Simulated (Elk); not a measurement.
## KCl (Sylvite) under changes of volume

One of the cells (31.774 Å³/atom); the others are scaled copies at fixed shape and fractional positions:

```
CELL_PARAMETERS angstrom
0.00000 3.16731 3.16731
3.16731 0.00000 3.16731
3.16731 3.16731 0.00000
ATOMIC_POSITIONS crystal
K 0.00000 0.00000 0.00000
Cl 0.50000 0.50000 0.50000
```

```yaml
Program: Elk 11.2.3 (patched build)
Functional: PBEsol
Potentials_or_basis: APW+lo converged
rgkmax: 10
k_mesh: 7 × 7 × 7
Occupations: fermi-dirac, width 0.05 eV
Spin: no spin polarisation
```

```csv
volume (Å³/atom),energy over the lowest point (meV/atom),gap on the mesh (eV)
29.282,?,?
29.905,0.51,5.16
30.528,0.00,5.09
31.774,3.14,4.97
32.397,6.46,4.91
33.020,10.80,4.85
```

**Question.** What does the run at 29.282 Å³/atom give?

**Answer.** Energy over the lowest point 2.64 meV/atom; gap on the mesh 5.23 eV.

Worked out: A Birch-Murnaghan fit of order 3 (a polynomial in V^(-2/3)) to the other rows has its minimum at 30.42 Å³/atom with B0 = V·E''(V) = 18.4 GPa and B' = 4.9. It gives 2.63 meV/atom at 29.282 Å³/atom, against the run's 2.64. A straight line through the other rows of the gap, of slope -3.1 eV per unit of ln V (its deformation potential), extrapolates to 5.22 eV, against the run's 5.23.

Energies are extrapolated to zero smearing.

Caveats: an odd mesh through Γ misses points on the zone boundary, where band edges often lie (some runs).

Time and hardware: 6 timed runs behind this (PBEsol equation of state; inputs of 2 atoms) took 27 to 32 s of wall time each (median 29 s), on 4 threads of AMD EPYC 7R43 (Zen 3). Launch command: `OMP_NUM_THREADS=4 elk`. The hosts were shared with other jobs, which can slow a run.
